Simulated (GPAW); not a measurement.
Runs of GPAW 26.7.0 on HfS2. The structure is trigonal, space group P-3m1 (No. 164). Conventional cell: a = 3.640 Å, b = 3.640 Å, c = 6.056 Å, α = 90.00°, β = 90.00°, γ = 120.00°. Hf (site symmetry -3m) is surrounded by 6 S at 2.54 Å. S (site symmetry 3m) has 3 Hf at 2.54 Å as nearest neighbours. The cell is a database's computed one.

| level | U | gap on the mesh (eV) | pressure (GPa) | largest force (eV/Å) |
| --- | --- | --- | --- | --- |
| PBEsol+U | Hf d U = 6 eV | 2.15 | 6.4 | 0.80 |
| PBEsol+U | Hf d U = 2 eV | 1.44 | 1.2 | 0.27 |
| PBEsol+U | Hf d U = 4 eV | (b) | 3.7 | 0.53 |
| PBEsol | - | (a) | -1.3 | 0.02 |
| PBEsol+U | Hf d U = 8 eV | (d) | 9.1 | 1.10 |
| PBEsol+U | Hf d U = 3 eV | 1.62 | (c) | 0.40 |
| PBEsol+U | Hf d U = 1 eV | 1.28 | -0.1 | 0.14 |

Alike in all rows: task band structure; potentials or basis PAW data sets generated in the run's folder for this functional, pw; no spin polarisation; cell as given; k mesh 8 × 8 × 5; cutoff (eV) 600; smearing fermi-dirac 0.05 eV.

**Question.** Fill in the values left out.

**Answer.** (a) 1.12; (b) 1.80; (c) 2.5; (d) 2.46.

Caveats: spin-orbit coupling is left out, which moves the levels of the heavy elements; this functional lacks dispersion, which binds the layers, so the pressure and a relaxed spacing across them are unreliable; forces of over 1 eV/Å show positions far from the minimum, so gaps and moduli don't describe the material at rest (some runs).

A k mesh can miss the band edges, and the runs leave out spin-orbit coupling on Hf.

Wall times with 3 atoms in the input: PBEsol band structure, 3.7 min; PBEsol+U band structure (6 runs), 3.6 to 4.3 min each. They ran on one thread of Intel Xeon at 2.5 GHz (Skylake/Cascade Lake). Each time covers all that its run computed. The hosts were shared with other jobs, which can slow a run.
